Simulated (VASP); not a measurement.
Crystal: TaSe2.

```
Ta Se
1.0
     3.50985    0.00000    0.00000
    -1.75492    3.03962    0.00000
     0.00000    0.00000    6.59960
Ta Se
1 2
Cartesian
  0.0000 0.0000 0.0000
  0.0000 2.0264 1.6275
  1.7549 1.0132 4.9721
```

The cell is a database's computed one.

| Item | Value |
| --- | --- |
| Program | VASP 6.6.1 |
| Task | relaxation of cell and atoms |
| Functional | PBE |
| Potentials or basis | VASP PAW PBE potentials, release 64 (Ta_pv, Se) |
| Cutoff | 600 eV |
| k mesh | 9 × 9 × 4 |
| Occupations | fermi-dirac, width 0.05 eV |
| Spin | no spin polarisation |

At the start: pressure 1.4 GPa; volume 23.47 Å³/atom.

Q: Where does the relaxation end?

A: Over 24 steps the energy falls by 4.2 meV/atom and the volume is 24.20 Å³/atom (+3.1 %); space group P-3m1 (No. 164, to 0.05 Å).

The path:
```csv
step,energy change (eV),largest force (eV/Å),pressure (GPa),volume (Å³)
1,0.0000,0.3320,1.45,70.41
2,0.0064,0.4095,-2.65,72.59
3,-0.0083,0.0045,-0.38,71.33
4,-0.0108,0.0160,-0.13,71.02
5,-0.0112,0.0287,0.04,70.80
6,-0.0112,0.0278,0.03,70.81
7,-0.0112,0.0271,0.01,70.83
8,-0.0113,0.0169,0.06,70.85
9,-0.0114,0.0132,0.22,70.91
10,-0.0114,0.0262,0.28,70.94
11,-0.0114,0.0260,0.30,70.95
12,-0.0115,0.0257,0.27,70.98
13,-0.0116,0.0251,0.26,71.04
14,-0.0117,0.0240,0.24,71.16
15,-0.0119,0.0213,0.19,71.39
16,-0.0123,0.0170,0.08,71.86
17,-0.0124,0.0095,-0.10,72.81
18,-0.0124,0.0119,-0.07,72.57
19,-0.0124,0.0156,0.01,72.21
20,-0.0124,0.0140,0.00,72.39
21,-0.0124,0.0130,-0.03,72.49
22,-0.0124,0.0126,-0.04,72.52
23,-0.0125,0.0077,-0.04,72.54
24,-0.0126,0.0066,-0.03,72.59
```

Final structure:
```
CELL_PARAMETERS angstrom
3.49498 0.00000 0.00000
-1.74749 3.02674 0.00000
0.00000 0.00000 6.86256
ATOMIC_POSITIONS crystal
Ta 0.00000 0.00000 0.00000
Se 0.33333 0.66667 0.24202
Se 0.66667 0.33333 0.75798
```

Caveat: this functional lacks dispersion, which binds the layers, so the pressure and a relaxed spacing across them are unreliable.

Run time: the PBE cell relaxation behind this (3 atoms in its input) needed 9.8 min on one MPI rank of Intel Xeon Platinum 8259CL (Skylake/Cascade Lake). Launch command: `mpirun -np 1 vasp_std > vasp.out`. The host was shared, so the time is rough.
